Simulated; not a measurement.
# MnO (Fm-3m): the equilibrium volume

Aim: the volume at which the pressure of MnO (Fm-3m) vanishes.

Computed with an electronic-structure code (DFT PBE+U (U_eff = 3.9 eV on Mn 3d), scalar-relativistic, plane waves, PAW, unless a step's input says otherwise).

**1. The structure to begin with**

It takes space group Fm-3m (No. 225, cubic). Conventional cell: a = 4.459 Å, b = 4.459 Å, c = 4.459 Å, α = 90.00°, β = 90.00°, γ = 90.00°. Mn (site symmetry m-3m) is surrounded by 6 O at 2.23 Å. O (site symmetry m-3m) is surrounded by 6 Mn at 2.23 Å.

Structure file:

```
CELL_PARAMETERS angstrom
0.00000 2.22938 2.22938
2.22938 0.00000 2.22938
2.22938 2.22938 0.00000
ATOMIC_POSITIONS crystal
Mn 0.00000 0.00000 0.00000
O 0.50000 0.50000 0.50000
```

The moments start at Mn 5.00 μB.

**2. Seeding the open shells on a coarse mesh**

input.yaml

```yaml
crystal:
  lattice:
    - [0.0, 2.229382114, 2.229382114]
    - [2.229382114, 0.0, 2.229382114]
    - [2.229382114, 2.229382114, 0.0]
  atoms:
    - { symbol: Mn, position: [0.0, 0.0, 0.0], spin: 5.0 }
    - { symbol: O, position: [0.5, 0.5, 0.5] }
basis:
  ecutwfc: 420
  ecutrho_ratio: 4
kpoints:
  mp_grid: { grid: [5, 5, 5] }
hamiltonian:
  xc: pbe
  hubbard: { sites: [{ species: Mn, l: d, u_eff: 3.9 }] }
scf:
  occupations: { method: gaussian, width: 0.05 }
output:
  forces: true
  stress: true
  eigenvalues: true
  populations: true
  hubbard: { sites: [{ species: Mn, l: d }] }
magnetization:
  spin_polarized: true
```

Command:

```bash
$ dft run input.yaml --threads 4 --pin off --max-ram 7168MiB --backend cpu --events-out ev --progress --plain --runs-dir out
```

The runs that follow: The same volume on a finer mesh; A step to a new volume; A step to a new volume.

Q: Predict the outcome of this session. Wanted: volume; pressure; conventional cell; gap on the mesh; spin moments in spheres.

As calculated:

| quantity | value |
| --- | --- |
| volume | 11.642 Å³/atom |
| pressure | 0.00 GPa |
| conventional cell | a = 4.533 Å, b = 4.533 Å, c = 4.533 Å, α = 90.00°, β = 90.00°, γ = 90.00° |
| gap on the mesh | 0.02 eV |
| spin moments in spheres | Mn 4.32; O 0.16 μB |

In words: Over the 4 runs shown the cell moved from 11.08 to 11.64 Å³/atom, a change of +5.1 %, where the pressure is zero within 0.01 GPa. Another start or magnetic order reached a lower energy, so these numbers don't belong to the lowest state found.

**Sources of the measured values.**

At room temperature MnO is a largely ionic rock-salt crystal ($Fm\bar{3}m$), in which high-spin $\mathrm{Mn^{2+}}$ and $\mathrm{O^{2-}}$ each have six neighbours of the other kind. Its cubic edge is compiled as $4.4448$ Å at 299 K [2] and $0.4445$ nm [1], and the Mn–O distance as $2.22$ Å [10]. Thermal expansion makes this edge roughly 0.3 % longer than near zero temperature, and zero-point motion adds an expansion of comparable size over a static lattice. The oxide can be deficient in manganese, so the compiled values are not fine tests.

The strength of the ionic bonding shows in a compiled lattice energy of $-39.5$ eV relative to free ions [6]. The formation enthalpy from the elements at 298 K is compiled as $-384.928$ kJ/mol [4] and $-92.07$ kcal/mol [5], which agree to about 0.3 kJ/mol. Compiled elastic constants are, in units of $10^{11}$ dyn/cm², $C_{11}=22.4$, $C_{12}=11.4$ and $C_{44}=7.8$ [3], against $22.3$, $12$ and $7.9$ [6]; $C_{12}$ differs most.

The half-filled $3d$ shell gives a compiled effective paramagnetic moment of $5.95\,\mu_B$ [12], which is not the ordered moment. Antiferromagnetic order sets in at a compiled 117 K [8] or 120 K [9]. According to earlier work quoted in [7], the moments form ferromagnetic sheets parallel to (111), coupled antiferromagnetically, and lie in these sheets along $\langle 11\bar{2}\rangle$. As also reported there from earlier work, this spin structure is incompatible with a purely rhombohedral distortion [7].

The polar lattice modes follow this order. Far-infrared reflectivity from a (100) single-crystal platelet gives three transverse modes at 5 K, the lowest near 264 and the highest near 292 cm⁻¹ [7]. A calculation with disordered moments, or with none, would miss this splitting. In the paramagnetic phase at room temperature the longitudinal mode lies at 556 cm⁻¹; the fits left out a range below it where anharmonic effects are strong [7]. A compiled longitudinal frequency of $14.51$ THz [3] is some 13 % lower, unusual beside infrared results, and doubtful.

The static dielectric constant calculated from the fitted modes is $20.75$ at room temperature and $20.6$ at 5 K, the latter summed over all three modes [7]. The electronic part, $\varepsilon_\infty=4.85$, is an average over 5 to 305 K of fits that scatter between 4.7 and 5.0 without a systematic trend [7]. The square of the compiled refractive index, $2.19$ [13], falls within that scatter.

Commercial MnO has an optical gap of $4.13$ eV by UV-vis spectroscopy [14], somewhat above the roughly 3.6 to 3.8 eV usual for the absorption onset. Electron–hole attraction and lattice vibrations both place an optical gap below the static quasiparticle gap.

For a reference MnO sample, the Mn K edge lies at $6545.7\pm0.5$ eV, read at half the step height of the background function because a broad peak alters the slope at the edge [11].

Sources

[1] a printed reference work, on crystal structures of compound semiconductors and lattice constants
[2] a printed reference work, on lattice parameters of rock-salt type crystals
[3] a printed reference work, on interatomic potentials for metal oxide simulations
[4] a printed reference work, on estimating formation enthalpies of binary complex oxides
[5] a printed reference work, on standard thermochemical properties of inorganic compounds
[6] a printed reference work, on interatomic potentials for ionic metal oxides
[7] "Magnetic-order induced phonon splitting in MnO from far-infrared spectroscopy" (2007, arXiv:0707.0820)
[8] a printed reference work, on antiferromagnetic ordering temperatures of transition metal salts
[9] a printed reference work, on magnetic properties of ferrites and antiferromagnets
[10] a printed reference work, on structure and formation heats of inorganic solids
[11] "Structural and paramagnetic properties of dilute Ga1-xMnxN" (2009, arXiv:0912.4216)
[12] a printed reference work, on antiferromagnetic crystals, Néel temperatures and magnetic moments
[13] a printed reference work, on refractive indices of inorganic crystals for identification
[14] "Efficient Water Splitting Cascade Photoanodes with Ligand‐Engineered MnO Cocatalysts" (2018, doi:10.1002/advs.201800727)

Time and hardware: 4 timed runs behind this (PBE+U single point; inputs of 2 atoms) took 0.66 to 1.7 s of wall time each, on 4 threads of Arm Neoverse V2. The hosts were shared, so the times are rough. The program was a development build.
